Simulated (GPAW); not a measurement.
Runs of GPAW 26.7.0 on CuI. The structure is hexagonal, space group P6_3mc (No. 186). Conventional cell: a = 4.310 Å, b = 4.310 Å, c = 7.090 Å, α = 90.00°, β = 90.00°, γ = 120.00°. I (site symmetry 3m) has 4 Cu at 2.62 to 2.73 Å as nearest neighbours. Cu (site symmetry 3m) is surrounded by 4 I at 2.62 to 2.73 Å. Measurements of this composition are mostly on another form, of space group No. 216.

```csv
task,level,potentials or basis,k mesh,cutoff (eV),smearing,maxiter,convergence,ranks,response ecut,response k mesh,gap on the mesh (eV),pressure (GPa),largest force (eV/Å)
single point,PBEsol,"PAW data sets generated in the run's folder for this functional, pw",6 × 6 × 3,450,fermi-dirac 0.05 eV,120,default,-,-,-,1.01,-3.6,0.15
single point,PBEsol,"PAW data sets generated in the run's folder for this functional, pw",7 × 7 × 4,600,fermi-dirac 0.05 eV,150,-,-,-,-,1.01,-2.6,0.15
single point,LDA,"the program's PAW data sets (release 1.2.1) made for this functional, pw",6 × 6 × 3,450,fermi-dirac 0.05 eV,120,default,-,-,-,(a),(b),0.13
dielectric tensor,PBEsol,"PAW data sets generated in the run's folder for this functional, pw",6 × 6 × 3,450,fermi-dirac 0.001 eV,150,-,-,80 eV,11 × 11 × 6,1.01,-,-
```

Alike in all rows: no spin polarisation; cell as given.

**Question.** Estimate the missing entries.

**Answer.** (a) 0.94; (b) -5.5.

Caveats: spin-orbit coupling is left out, which moves the levels of the heavy elements; with these Cu and Au data sets, volumes or pressures lay over 1.5 % or 2 GPa off other programs in two to four cells of ten (some runs); the cutoff is short for stress and forces, so pressures can be off by a GPa or more (some runs); the long-wavelength limit can be off by several per cent where d states take part (some runs); an odd mesh through Γ misses points on the zone boundary, where band edges often lie (some runs).

A k mesh can miss the band edges, and the runs leave out spin-orbit coupling on I.

Timing: 4 timed runs behind this (inputs of 4 atoms) took 32 s to 9.5 min of wall time each, on one thread of Arm Neoverse V1 or Arm Neoverse V2. For example: LDA single point, 32 s; PBEsol single point (2 runs), 35 to 64 s each. This isn't a like-for-like benchmark. The hosts were shared with other jobs, which can slow a run.
